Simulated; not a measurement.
**What DFT gives for WO₃**

```yaml
crystal:
  lattice:
    - [5.55800, 0.00000, 0.00000]
    - [0.00000, 5.55800, 0.00000]
    - [0.00000, 0.00000, 3.74500]
  atoms:
    - { symbol: O, position: [0.25000, 0.25000, 0.47800] }
    - { symbol: O, position: [0.75000, 0.75000, 0.52200] }
    - { symbol: W, position: [0.25000, 0.25000, 0.92710] }
    - { symbol: W, position: [0.75000, 0.75000, 0.07290] }
    - { symbol: O, position: [0.00000, 0.00000, 0.00000] }
    - { symbol: O, position: [0.50000, 0.00000, 0.00000] }
    - { symbol: O, position: [0.50000, 0.50000, 0.00000] }
    - { symbol: O, position: [0.00000, 0.50000, 0.00000] }
```

Single point with PBEsol, no spin polarisation. Cutoff 420 eV, PAW datasets, 5×5×7 Γ-centred k mesh, fermi-dirac filling (width 0.1 eV).

(1) Metal or insulator? Give the gap.

(2) How is the charge shared?

(3) What does the stress say?

(4) Which orbitals make up the band edges?

(5) What do density and ELF say about some of the short contacts?

Caveats: no spin-orbit coupling, which can shift this gap by tenths of an eV; forces this large suggest misplaced atoms in the database entry; atoms or cell far from equilibrium.

Answers

(1) The gap is 0.36 eV, indirect (the least direct gap found is 0.38 eV). A semilocal functional usually gives too small a gap.

(2) Bader charges in e: W +3.00, O -1.03 to -0.95. In the mean W gives up most and O takes most.

(3) The pressure is -6.7 GPa (compression positive), so with the atoms held at these fractions the cell would first shrink; the forces are large, so a full relaxation may end otherwise. The principal stresses -23.0, -23.0, 25.7 GPa differ, so its shape would change too.

(4) Within 0.7 eV of the edges, the states project mainly on O p (99 %) below the gap and on W d (88 %) above it.

(5) O–W at 1.68 Å: least valence density 1.90 e/Å³ and ELF 0.40 there. Both are smooth PAW fields, read partly inside the augmentation spheres.

Cost: the run behind this (8 atoms in its input) needed 69 s (wall time) on one thread (processor not recorded). The program was a development build.
